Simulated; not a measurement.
Input and command of a calculation (plane waves; scalar-relativistic PAW potentials unless the input names others):

```yaml
crystal:
  lattice:
    - [0.0, 3.5376513783, 3.5376513783]
    - [3.5376513783, 0.0, 3.5376513783]
    - [3.5376513783, 3.5376513783, 0.0]
  atoms:
    - { symbol: Cs, position: [-0.0153942104, 0.0133916226, 0.0049471155] }
    - { symbol: Cl, position: [0.5153942104, 0.4866083774, 0.4950528845] }
basis:
  ecutwfc: 420
kpoints:
  mp_grid: { grid: [6, 6, 6] }
hamiltonian:
  xc: pbe
scf:
  occupations: { method: gaussian, width: 0.05 }
  max_iter: 5
output:
  forces: true
  eigenvalues: true
  stress: true
```

```bash
dft run input.yaml --threads 1 --pin off --max-ram 2560MiB --backend cpu --events-out ev --progress --plain --runs-dir out
```

Abridged log:
```
Basis set: ecut = 420 eV, 1759 PW (Γ), exchange–correlation on 72×72×72 points (8 copies of the dense FFT grid, shifted against one another)
Bands: 12, of which v1, the nominal top of the filled ones, is band 8 counted from 1 (7 counted from 0)
Symmetry: 1 space group operations
k-points: 112 of 216 (time reversal used)
SCF iter   1: F=—  HF=-6754.220173 eV  |F-HF|=—  |Δ(HF+E_count)|=         —  Δρ=2.16e-4  dr2=7.58e-5  ethr=1.77e-3  ⟨swp⟩=8.1  Hψ=9527  notcnv=0
SCF iter   2: F=—  HF=-6754.220381 eV  |F-HF|=—  |Δ(HF+E_count)|=   2.08e-4  Δρ=1.16e-4  dr2=1.05e-5  ethr=4.74e-7  ⟨swp⟩=3.1  Hψ=3533  notcnv=0
SCF iter   3: F=—  HF=-6754.220410 eV  |F-HF|=—  |Δ(HF+E_count)|=   2.86e-5  Δρ=3.87e-5  dr2=1.05e-6  ethr=6.59e-8  ⟨swp⟩=2.8  Hψ=5998  notcnv=0
SCF iter   4: F=-6754.220415 eV  HF=-6754.220415 eV  |F-HF|=1.15e-7  |Δ(HF+E_count)|=   4.66e-6  Δρ=8.68e-6  dr2=6.36e-8  ethr=6.25e-10  ⟨swp⟩=3.2  Hψ=5938  notcnv=0
SCF 1 converged in 4 iterations: F = -6754.220415 eV  dr2 = 6.36e-8
SCF converged after 4 iterations
Free energy (F): -6754.220415 eV
Harris-Foulkes:  -6754.220415 eV  (|F-HF|=1.15e-7)
Internal energy: -6754.220415 eV  (E = F + TS)
E sigma→0 (E₀):  -6754.220415 eV
Fermi energy:    3.372527 eV
--- Forces (eV/Å), atoms counted from 1 ---
  atom   1  Cs    -0.10485577     0.05672363     0.01059270
  atom   2  Cl     0.10504006    -0.05678926    -0.01063879
--- Stress (GPa, compression-positive) ---
        0.202205       0.023083       0.004368
        0.023083       0.061585      -0.002420
        0.004368      -0.002420      -0.002412
  P = ⅓ Tr σ = 0.0871 GPa (0.871 kbar)
```

One setting here is unusual or wrong in general: too few SCF iterations (scf.max_iter: not typed → 5). For this cell it did little harm to the result: the run converged in 4 SCF iterations (reference: 6) with an energy at zero smearing within 0.01 meV/atom of the reference's, pressure 0.09 GPa, largest force 0.120 eV/Å, gap on the mesh 4.84 eV. A reference run from the same start on usual settings converged with pressure 0.09 GPa, largest force 0.120 eV/Å, gap on the mesh 4.84 eV.

Time: 13 s on 1 thread of Arm Neoverse V1, with other jobs on the host, peak memory 0.43 GiB.